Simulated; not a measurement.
# Band structure of InHg

```yaml
crystal:
  lattice:
    - [1.82579, 1.05412, 4.44260]
    - [-1.82579, 1.05412, 4.44260]
    - [0.00000, -2.10824, 4.44260]
  atoms:
    - { symbol: In, position: [0.50000, 0.50000, 0.50000] }
    - { symbol: Hg, position: [0.00000, 0.00000, 0.00000] }
```

Atoms are numbered in the order listed.

Structure from Materials Project entry mp-20132 (possibly hypothetical), not relaxed further.

No spin–orbit coupling, which matters for the heavy atoms here.

Level of theory: DFT, r2SCAN, all-electron LAPW, scalar-relativistic.

Sampling and basis: a Γ-centred 12×12×12 k mesh, Fermi–Dirac smearing of 0.05 eV, basis error target 1 meV/atom, no spin polarisation.

Points in fractions of the reciprocal vectors of this cell: Γ (0, 0, 0), T (0.5, 0.5, 0.5), H2 (0.796, 0.204, 0.5), H0 (0.5, -0.204, 0.204), L (0.5, 0, 0), S0 (0.352, -0.352, 0), S2 (0.648, 0, 0.352), F (0.5, 0, 0.5). The path joins them by straight lines in the order Γ–T–H2–H0–L–Γ–S0–S2–F; legs that retrace an earlier one aren't tabulated. Energies are in eV from the Fermi level.

(1) Metal or insulator at this level of theory?

(2) Tabulate bands 25 to 30, counted from the lowest band of the run, along the path.

Results:

(1) No gap opens: metallic or semimetallic.

(2) 
```json
{"k (1/Å)": "0.00", "point": "Γ", "band 25": "-7.35", "band 26": "-7.35", "band 27": "-1.00", "band 28": "0.46", "band 29": "6.35", "band 30": "6.35"}
{"k (1/Å)": "0.18", "point": "", "band 25": "-7.36", "band 26": "-7.36", "band 27": "-2.54", "band 28": "2.23", "band 29": "6.47", "band 30": "6.47"}
{"k (1/Å)": "0.35", "point": "", "band 25": "-7.38", "band 26": "-7.38", "band 27": "-4.37", "band 28": "4.77", "band 29": "6.79", "band 30": "6.79"}
{"k (1/Å)": "0.53", "point": "", "band 25": "-7.40", "band 26": "-7.40", "band 27": "-5.96", "band 28": "7.24", "band 29": "7.24", "band 30": "7.45"}
{"k (1/Å)": "0.71", "point": "T", "band 25": "-7.41", "band 26": "-7.41", "band 27": "-7.05", "band 28": "7.56", "band 29": "7.56", "band 30": "8.36"}
{"k (1/Å)": "0.96", "point": "", "band 25": "-7.40", "band 26": "-6.84", "band 27": "-6.78", "band 28": "4.94", "band 29": "5.10", "band 30": "8.26"}
{"k (1/Å)": "1.22", "point": "", "band 25": "-7.32", "band 26": "-6.01", "band 27": "-5.73", "band 28": "2.10", "band 29": "2.17", "band 30": "7.23"}
{"k (1/Å)": "1.47", "point": "", "band 25": "-7.25", "band 26": "-4.54", "band 27": "-4.29", "band 28": "-0.28", "band 29": "-0.23", "band 30": "5.41"}
{"k (1/Å)": "1.73", "point": "H2", "band 25": "-7.32", "band 26": "-3.43", "band 27": "-2.93", "band 28": "-1.60", "band 29": "-1.05", "band 30": "3.88"}
{"k (1/Å)": "1.86", "point": "", "band 25": "-7.36", "band 26": "-3.50", "band 27": "-2.98", "band 28": "-1.65", "band 29": "-0.35", "band 30": "2.60"}
{"k (1/Å)": "1.99", "point": "", "band 25": "-7.41", "band 26": "-3.53", "band 27": "-3.03", "band 28": "-1.70", "band 29": "0.52", "band 30": "1.54"}
{"k (1/Å)": "2.12", "point": "", "band 25": "-7.36", "band 26": "-3.50", "band 27": "-2.98", "band 28": "-1.65", "band 29": "-0.35", "band 30": "2.60"}
{"k (1/Å)": "2.25", "point": "H0", "band 25": "-7.32", "band 26": "-3.43", "band 27": "-2.93", "band 28": "-1.60", "band 29": "-1.05", "band 30": "3.88"}
{"k (1/Å)": "2.42", "point": "", "band 25": "-7.43", "band 26": "-3.81", "band 27": "-3.54", "band 28": "-0.39", "band 29": "0.24", "band 30": "3.09"}
{"k (1/Å)": "2.60", "point": "", "band 25": "-7.28", "band 26": "-4.30", "band 27": "-4.25", "band 28": "1.40", "band 29": "2.11", "band 30": "2.55"}
{"k (1/Å)": "2.77", "point": "", "band 25": "-7.14", "band 26": "-4.85", "band 27": "-4.50", "band 28": "2.19", "band 29": "2.22", "band 30": "3.56"}
{"k (1/Å)": "2.95", "point": "L", "band 25": "-7.07", "band 26": "-5.06", "band 27": "-4.58", "band 28": "2.08", "band 29": "2.09", "band 30": "5.27"}
{"k (1/Å)": "3.20", "point": "", "band 25": "-7.15", "band 26": "-6.59", "band 27": "-2.60", "band 28": "1.10", "band 29": "3.75", "band 30": "4.37"}
{"k (1/Å)": "3.46", "point": "", "band 25": "-7.39", "band 26": "-7.32", "band 27": "-1.12", "band 28": "1.48", "band 29": "2.74", "band 30": "5.57"}
{"k (1/Å)": "3.72", "point": "", "band 25": "-7.44", "band 26": "-7.38", "band 27": "-0.98", "band 28": "0.90", "band 29": "4.61", "band 30": "6.07"}
{"k (1/Å)": "3.97", "point": "Γ", "band 25": "-7.35", "band 26": "-7.35", "band 27": "-1.00", "band 28": "0.46", "band 29": "6.35", "band 30": "6.35"}
{"k (1/Å)": "4.27", "point": "", "band 25": "-7.44", "band 26": "-7.39", "band 27": "-0.44", "band 28": "0.51", "band 29": "4.34", "band 30": "5.42"}
{"k (1/Å)": "4.58", "point": "", "band 25": "-7.47", "band 26": "-6.98", "band 27": "-0.16", "band 28": "0.72", "band 29": "2.78", "band 30": "3.52"}
{"k (1/Å)": "4.88", "point": "", "band 25": "-7.39", "band 26": "-5.56", "band 27": "-2.04", "band 28": "-0.04", "band 29": "2.62", "band 30": "2.72"}
{"k (1/Å)": "5.18", "point": "S0", "band 25": "-7.41", "band 26": "-3.53", "band 27": "-3.03", "band 28": "-1.70", "band 29": "0.52", "band 30": "1.54"}
{"k (1/Å)": "5.30", "point": "", "band 25": "-7.39", "band 26": "-3.56", "band 27": "-3.13", "band 28": "-1.42", "band 29": "0.04", "band 30": "2.36"}
{"k (1/Å)": "5.42", "point": "", "band 25": "-7.39", "band 26": "-3.59", "band 27": "-3.18", "band 28": "-1.08", "band 29": "-0.46", "band 30": "3.42"}
{"k (1/Å)": "5.55", "point": "", "band 25": "-7.39", "band 26": "-3.56", "band 27": "-3.13", "band 28": "-1.42", "band 29": "0.04", "band 30": "2.36"}
{"k (1/Å)": "5.67", "point": "S2", "band 25": "-7.41", "band 26": "-3.53", "band 27": "-3.03", "band 28": "-1.70", "band 29": "0.52", "band 30": "1.54"}
{"k (1/Å)": "5.79", "point": "", "band 25": "-7.30", "band 26": "-3.76", "band 27": "-2.26", "band 28": "-2.11", "band 29": "-0.20", "band 30": "1.46"}
{"k (1/Å)": "5.92", "point": "", "band 25": "-7.18", "band 26": "-3.95", "band 27": "-2.69", "band 28": "-1.32", "band 29": "-0.75", "band 30": "1.72"}
{"k (1/Å)": "6.05", "point": "", "band 25": "-7.10", "band 26": "-4.06", "band 27": "-2.97", "band 28": "-1.10", "band 29": "-0.90", "band 30": "2.29"}
{"k (1/Å)": "6.18", "point": "F", "band 25": "-7.07", "band 26": "-4.10", "band 27": "-3.06", "band 28": "-1.22", "band 29": "-0.78", "band 30": "2.64"}
```

Time and hardware: the run behind this (2 atoms in its input) took 93 s of wall time on one thread (processor not recorded). The program was a development build.
